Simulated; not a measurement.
**Cu₂HgGeS₄: relaxation**

input.yaml:

```yaml
crystal:
  lattice:
    - [-2.76476168, 2.76476168, 5.31171015]
    - [2.76476168, -2.76476168, 5.31171015]
    - [2.76476168, 2.76476168, -5.31171015]
  atoms:
    - { symbol: S, position: [0.4, 0.4, 0.5358] }
    - { symbol: S, position: [0.6, 0.1358, 0.0] }
    - { symbol: S, position: [0.8642, 0.8642, 0.4642] }
    - { symbol: S, position: [0.1358, 0.6, 0.0] }
    - { symbol: Ge, position: [0.5, 0.5, 0.0] }
    - { symbol: Hg, position: [0.0, 0.0, 0.0] }
    - { symbol: Cu, position: [0.75, 0.25, 0.5] }
    - { symbol: Cu, position: [0.25, 0.75, 0.5] }
  symmetry: { detect: false, time_reversal: true }
kpoints:
  mp_grid: { grid: [5, 5, 5], shift: [0, 0, 0] }
magnetization:
  spin_polarized: true
scf:
  occupations: { method: fermi_dirac, width: 0.15 }
  lower_state_search: "off"
hamiltonian:
  pseudopotentials: { kind: paw }
  xc: r2scan
  hubbard:
    projectors: all-electron-ortho-atomic
    sites: [{ species: Cu, l: d, u_eff: 3.97 }]
basis:
  ecutwfc: 500
  fft_grid_basis: typed
relax:
  max_steps: 60
  cell: { p_target: 0.0 }
  f_tol: 0.03
output:
  forces: true
  stress: true
  eigenvalues: true
  bader: true
  populations: true
  elf: true
  write_potential: true
  volumetric_format: npy
  dos:
    e_range: [-12, 8]
    de: 0.05
    projected: { site_lists: { Cu: [Cu], Ge: [Ge], Hg: [Hg], S: [S] } }
checkpoint:
  read: saved_state
```

Run with:

```bash
dft run input.yaml --threads 2 --pin off --max-ram 4096MiB --backend cpu --events-out ev --progress --plain --runs-dir out
```

Origin of the cell: a database entry, scaled a little.

The saved state is a converged single point of the same cell.

The program first moved the atoms by about 0.01 Å at random, to leave a saddle point that the symmetry would hold.

Steps («new basis» is an SCF on plane waves selected anew at the same cell):

```
step  ΔF (meV/atom)  max force component (eV/Å)  P (GPa)  volume (Å³)  SCF iterations   step was
   1            0.0                       0.636    -1.02       162.41               8   accepted
   2          -11.4                       0.164    -0.75       161.99               8   accepted
   3          -12.6                       0.045     0.14       160.48               8   accepted
   4          -12.7                       0.022     0.00       160.68               6   accepted
   5          -12.7                       0.001     0.00       160.66               8   accepted
   6          -12.6                       0.001     0.00       160.66               6  new basis
```

Step 1, with forces in eV/Å:

```xyz
8
Lattice="-2.765 2.765 5.312 2.765 -2.765 5.312 2.765 2.765 -5.312" Properties=species:S:1:pos:R:3:forces:R:3 pbc="T T T" step=1
S     1.482    1.472    1.401    0.501    0.636   -0.019
S    -1.282    1.292    3.913    0.490   -0.568    0.075
S     1.279    1.292    6.719   -0.449   -0.501   -0.051
S     1.285   -1.277    3.916   -0.524    0.468   -0.010
Ge    0.006    0.004    5.319   -0.088    0.010   -0.029
Hg   -0.001    0.010   -0.001   -0.016   -0.055   -0.010
Cu   -0.009    2.765    2.651    0.049    0.010    0.006
Cu    2.757    0.007    2.656    0.037   -0.001    0.037
```

Step 2, with forces in eV/Å:

```xyz
8
Lattice="-2.759 2.758 5.322 2.761 -2.758 5.323 2.758 2.757 -5.322" Properties=species:S:1:pos:R:3:forces:R:3 pbc="T T T" step=2
S     1.515    1.511    1.418    0.091    0.164   -0.119
S    -1.246    1.249    3.911    0.103   -0.135    0.120
S     1.247    1.251    6.741   -0.089   -0.099   -0.117
S     1.248   -1.240    3.911   -0.127    0.080    0.087
Ge    0.005    0.005    5.327   -0.038    0.000   -0.004
Hg    0.001    0.009   -0.002   -0.005   -0.016    0.005
Cu   -0.009    2.757    2.660    0.038    0.013    0.006
Cu    2.754    0.006    2.660    0.027   -0.008    0.022
```

Step 3, with forces in eV/Å:

```xyz
8
Lattice="-2.757 2.757 5.276 2.759 -2.757 5.277 2.757 2.756 -5.276" Properties=species:S:1:pos:R:3:forces:R:3 pbc="T T T" step=3
S     1.523    1.525    1.400   -0.038   -0.003    0.033
S    -1.237    1.238    3.885   -0.032    0.017   -0.044
S     1.238    1.243    6.675    0.020    0.025    0.029
S     1.237   -1.232    3.883    0.005   -0.033   -0.045
Ge    0.002    0.005    5.280    0.002   -0.003    0.001
Hg    0.002    0.008   -0.001   -0.003   -0.005    0.004
Cu   -0.009    2.757    2.639    0.027    0.012    0.007
Cu    2.753    0.006    2.637    0.019   -0.009    0.015
```

Step 4, with forces in eV/Å:

```xyz
8
Lattice="-2.760 2.760 5.272 2.761 -2.760 5.273 2.760 2.760 -5.272" Properties=species:S:1:pos:R:3:forces:R:3 pbc="T T T" step=4
S     1.522    1.526    1.401   -0.014    0.011    0.001
S    -1.240    1.241    3.878   -0.010   -0.004   -0.010
S     1.240    1.244    6.671   -0.001    0.006    0.002
S     1.238   -1.235    3.878   -0.009   -0.010   -0.015
Ge    0.002    0.005    5.275   -0.002   -0.002    0.000
Hg    0.001    0.007    0.000   -0.001   -0.004    0.004
Cu   -0.008    2.761    2.637    0.022    0.010    0.006
Cu    2.756    0.005    2.635    0.016   -0.007    0.012
```

Step 6, with forces in eV/Å:

```xyz
8
Lattice="-2.762 2.762 5.266 2.762 -2.762 5.266 2.762 2.762 -5.266" Properties=species:S:1:pos:R:3:forces:R:3 pbc="T T T" step=6
S     1.521    1.527    1.398    0.000    0.000    0.000
S    -1.241    1.244    3.871    0.000    0.000    0.000
S     1.238    1.244    6.664    0.000    0.000    0.000
S     1.238   -1.235    3.871    0.000    0.000    0.000
Ge   -0.001    0.005    5.267    0.000    0.000    0.000
Hg   -0.001    0.005    0.002    0.000    0.000    0.000
Cu   -0.002    2.766    2.635    0.001    0.000    0.000
Cu    2.760    0.004    2.634    0.000    0.000    0.000
```

```
Free energy lowered by  : 12.6 meV/atom
Volume change           : -1.08 %
Final pressure          : 0.00 GPa
Relaxation steps listed : 6
```

Caveats: no spin-orbit coupling, though heavy elements are present; spin is on but no moment was typed; the displaced walk ended near the symmetry of the start; the program displaced the start to leave a saddle point.

Time: 670 s of wall time on 2 CPU thread(s) of a shared host, from a saved density.
